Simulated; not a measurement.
## CrAgO2 under changes of volume

One of the cells (11.903 Å³/atom); the others are scaled copies at fixed shape and fractional positions:

```
Ag Cr O
1.0
     1.49250    0.86170    6.17000
    -1.49250    0.86170    6.17000
     0.00000   -1.72339    6.17000
Ag Cr O
1 1 2
Direct
  0.00000 0.00000 0.00000
  0.50000 0.50000 0.50000
  0.88810 0.88810 0.88810
  0.11190 0.11190 0.11190
```

```yaml
Program: an electronic-structure code
Functional: PBE
Potentials_or_basis: built-in PAW
Cutoff: "420 eV (not typed: the program's choice for these potentials)"
k_mesh: 10 × 10 × 10
Occupations: fermi-dirac, width 0.05 eV
Spin: collinear spin, ferromagnetic start
Starting_moments: "[0.0, 3.0, 0.0, 0.0] μB"
```

| volume (Å³/atom) | energy over the lowest point (meV/atom) | pressure (GPa) | largest force (eV/Å) |
| --- | --- | --- | --- |
| 11.189 | 49.32 | 16.9 | 0.343 |
| 11.427 | 27.73 | 12.2 | 0.433 |
| 11.665 | 12.76 | 8.0 | 0.518 |
| 11.903 | 3.72 | 4.2 | 0.596 |
| 12.141 | 0.00 | 0.9 | 0.669 |
| 12.379 | 0.98 | -2.2 | 0.736 |
| 12.617 | ? | ? | ? |

Task: What does the run at 12.617 Å³/atom give?

Result: Energy over the lowest point 6.23 meV/atom; pressure -4.9 GPa; largest force 0.799 eV/Å.

Worked out: A Birch-Murnaghan fit of order 3 (a polynomial in V^(-2/3)) to the other rows has its minimum at 12.21 Å³/atom with B0 = V·E''(V) = 158 GPa and B' = 4.7 at fixed shape and positions, which overstates the stiffness. It gives 6.21 meV/atom at 12.617 Å³/atom, against the run's 6.23, and -dE/dV = -4.8 GPa, against -4.9.

Energies are extrapolated to zero smearing.

Caveats: a cell with one magnetic atom can't hold antiferromagnetic order, which such compounds often take.

Timing: 7 timed runs behind this (PBE single point; inputs of 4 atoms) took 20 to 32 s of wall time each (median 27 s), on one thread of Intel Xeon at 2.3 GHz. Launch command: `dft run input.yaml --threads 1 --pin off --max-ram 3584MiB --backend cpu --events-out ev --progress --plain --runs-dir out`. The hosts were shared, so the times are rough. The program was a development build.
